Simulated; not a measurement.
Ga3Pt2 (P-3m1): electronic heat capacity and spin susceptibility from the density of states

Computed with an electronic-structure code, DFT r2SCAN, scalar-relativistic, plane waves, PAW.

Plane waves to 500 eV, a k mesh through Γ of 12×12×8 on the computed 5-atom cell and Gaussian smearing (0.10 eV); no spin polarisation.

Relaxed cell: P-3m1, a = 4.238 Å, b = 4.238 Å, c = 5.260 Å, α = 90.00°, β = 90.00°, γ = 120.00°, 5 atoms in the primitive cell. Whether it is the stable form of this composition wasn't checked.

The density of states at the Fermi level is 1.318 states/eV in the cell of 5 atoms (1 formula unit; both spins, tetrahedra on a 18×18×12 mesh). Averaged over bins of 0.1 eV the density runs from 0.8 to 1.3 states/eV within 0.2 eV of the Fermi level, so the figure hangs on the exact place of that level.

Problem. What Sommerfeld coefficient and Pauli susceptibility does this give?

Solution. Per formula unit N(E_F) = 1.318 states/eV. γ = (π²/3) k_B² N(E_F) N_A = 2.357 mJ/(mol K²) per state/eV, so γ = 3.1 mJ/(mol K²), a mole of formula units. χ_P = μ_B² N(E_F) N_A = 3.23×10⁻⁵ emu/mol per state/eV gives 4.3×10⁻⁵ emu/mol. This is the bare band result: a measured γ of the same phase is as a rule larger by a factor 1 + λ from phonons and spin fluctuations, the spin part of χ is larger by the Stoner factor, and a measured χ also holds orbital and core terms. N(E_F) at one energy is sensitive to the mesh where the density of states has sharp peaks.

Spin-orbit coupling is left out, which matters for the bands of heavy elements.

Cost: 1 run of about 1.6 core-minutes, on AMD EPYC 9R45 (Zen 5) (shared hosts).